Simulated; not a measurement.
How much do the gradients of BaH2Cl2O depend on the method?

Cell: a computed structure from the Materials Project (it need not be an observed phase), taken as it stands.

Space group Pnma (No. 62); a = 11.1367, b = 4.6514, c = 9.0929 Å.

| site | Wyckoff | site symmetry | x | y | z |
| --- | --- | --- | --- | --- | --- |
| Ba | 4c | .m. | 0.6871 | 0.2500 | 0.3935 |
| H5 | 4c | .m. | 0.9018 | 0.7500 | 0.3356 |
| H9 | 4c | .m. | 0.8693 | 0.7500 | 0.4995 |
| Cl13 | 4c | .m. | 0.6021 | 0.7500 | 0.6227 |
| Cl17 | 4c | .m. | 0.6184 | 0.7500 | 0.1629 |
| O | 4c | .m. | 0.8324 | 0.7500 | 0.4017 |

One atom of each set is listed.

First run. All values are calculated (DFT, PBE, plane waves and PAW, scalar-relativistic, 420 eV cutoff, Γ-centred 2×5×3 k-points, Fermi–Dirac smearing 0.02 eV), not measured.

| site | V_zz (10²¹ V/m²) | η |
| --- | --- | --- |
| Ba | -6.02 | 0.90 |
| H5 | 3.80 | 0.10 |
| H9 | 3.89 | 0.12 |
| Cl13 | 1.03 | 0.24 |
| Cl17 | -1.85 | 0.43 |
| O | -13.99 | 0.81 |

Second run. The same atoms and settings, except that the functional is r2SCAN and the cutoff is 500 eV.

**Question.** Given the first result, estimate the second.

**Answer.** 

```csv
site,V_zz,η,change of V_zz
Ba,-6.14,0.90,-0.12
H5,3.71,0.11,-0.09
H9,3.80,0.12,-0.09
Cl13,0.92,0.42,-0.11
Cl17,-1.74,0.47,+0.11
O,-14.50,0.80,-0.51
```

The largest change of V_zz is on O, from -13.99 to -14.50. In per cent, |V_zz| changes by +2 on Ba, -2 on H, -11 to -6 on Cl, +4 on O (all sites that start above 0.5). Where |V_zz| stays above 0.1, η moves most on Cl13, from 0.24 to 0.42.

Without spin–orbit coupling (the program notes it for Ba) the gradients can shift by some per cent, and by up to a factor of two, as the program warns. The lattice is static: at room temperature water may turn and average the couplings of its hydrogen.
For the first run: The largest force is 0.3 eV/Å, so the atoms aren't at the calculated equilibrium and relaxing them would move these values.
For the second run: The largest force is 0.6 eV/Å, so the atoms aren't at the calculated equilibrium and relaxing them would move these values.

Cost: of two timed runs behind this (inputs of 24 atoms), the shorter took 46 s of wall time and the longer 1.7 min, on one thread of Arm Neoverse V2. Launch command: `dft run input.yaml --threads 1 --pin off --max-ram 2560MiB --backend cpu --events-out ev --progress --plain --runs-dir out`. The hosts were shared, and the program was a development build.
